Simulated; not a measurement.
## Computed properties of TaCuN2

```
Ta Cu N
1.0
     1.56800    0.90529    5.81267
    -1.56800    0.90529    5.81267
     0.00000   -1.81057    5.81267
Ta Cu N
1 1 2
Direct
  0.50000 0.50000 0.50000
  0.00000 0.00000 0.00000
  0.11900 0.11900 0.11900
  0.88100 0.88100 0.88100
```

Atoms are numbered in the order listed.

The conventional cell has a = 3.136 Å, b = 3.136 Å, c = 17.438 Å, α = 90.00°, β = 90.00°, γ = 120.00°. Ta (atom 1) has 6 N at 1.99 Å as nearest neighbours. Cu (atom 2) has 2 N at 2.08 Å as nearest neighbours. Around N (atom 3) lie 3 Ta at 1.99 Å and 1 Cu at 2.08 Å.

The geometry is COD entry 4030363, unchecked; take it as a test cell.

No spin–orbit coupling, which matters for the heavy atoms here.

Methods: DFT, PBE, all-electron LAPW, scalar-relativistic; DFT, PBE, PAW with the program's default frozen-core files, scalar-relativistic.

For LAPW: a Γ-centred 12×12×12 k mesh, Fermi–Dirac smearing of 0.05 eV, basis error target 1 meV/atom, no spin polarisation. PAW takes a cutoff of 420 eV at this cell. The runs share mesh, smearing and spin set-up. Values come from LAPW unless marked.

```yaml
Largest_force: 0.12738 Ha/bohr on N3
Stress_xx_yy_zz_compression_positive: 31.60, 31.60, 9.19 GPa
Band_gap: 0.92 eV
Pressure_at_this_cell: 24.1 GPa
Löwdin_charges_with_0.17_e_of_the_cell_spilling_out_of_the_atomic_basis_so_their_sizes_and_signs_hang_on_that_basis: Ta1 1.31, Cu2 0.54, N3 -0.84 e
Volume_per_atom: 12.38 Å³
```

Q: Smallest direct gap on the path: what does the calculation give?

A: 1.43 eV.

Q: Give the computed value. Bader charges (from the PAW run).

A: Ta1 +2.63, Cu2 +0.44, N3 -1.53 e.

Cost: of two timed runs behind this (inputs of 4 atoms), the shorter took 52 s of wall time and the longer 4.5 min, on one thread of Arm Neoverse V2. Launch command: `dft run input.yaml --threads 1 --pin off --max-ram 4096MiB --backend cpu --events-out ev --progress --plain --runs-dir out`. The hosts were shared, and the program was a development build.
